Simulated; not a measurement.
P (Pmna), random displacements

The calculation used DFT PBEsol, scalar-relativistic, plane waves, PAW. The runs took a 420 eV cutoff, a Γ-centred 8×1×6 mesh and Gaussian smearing (0.05 eV). No spin polarisation. Energies are free energies at this smearing, counted from the undisturbed cell; pressure is positive in compression.

The undisturbed cell (relaxed at this level; this form isn't the usual structure):

```
P
1.0
     3.28437    0.00000    0.00000
     0.00000   34.87475    0.00000
     0.00000    0.00000    4.43691
P
4
Direct
  0.00000 0.96969 0.58262
  0.00000 0.03031 0.41738
  0.50000 0.03031 0.08262
  0.50000 0.96969 0.91738
```

The cell holds layers and no dispersion correction was added, so their binding is poorly described.

The atoms are displaced (Å, in the unstrained cell):

```csv
atom,ux,uy,uz
P1,-0.011,0.003,-0.014
P2,-0.023,0.013,0.027
P3,0.071,-0.027,0.021
P4,-0.037,0.012,-0.033
```

The cell is not strained.

Problem. What are the energy change, the stress and the forces?

Solution. ΔE = 17.6 meV/atom; stress (xx, yy, zz, yz, xz, xy; compression positive) (0.09, 0.14, 0.14, -0.18, 0.50, -0.12) GPa; gap on the mesh 0.73 eV.
```csv
atom,Fx (eV/Å),Fy,Fz
P1,-0.19,0.14,-0.07
P2,0.86,-0.16,-0.11
P3,-1.06,0.38,-0.17
P4,0.40,-0.35,0.35
```

Cost: 1 run of about 0.29 core-minutes, on Intel Xeon Platinum 8488C (Sapphire Rapids) (shared hosts).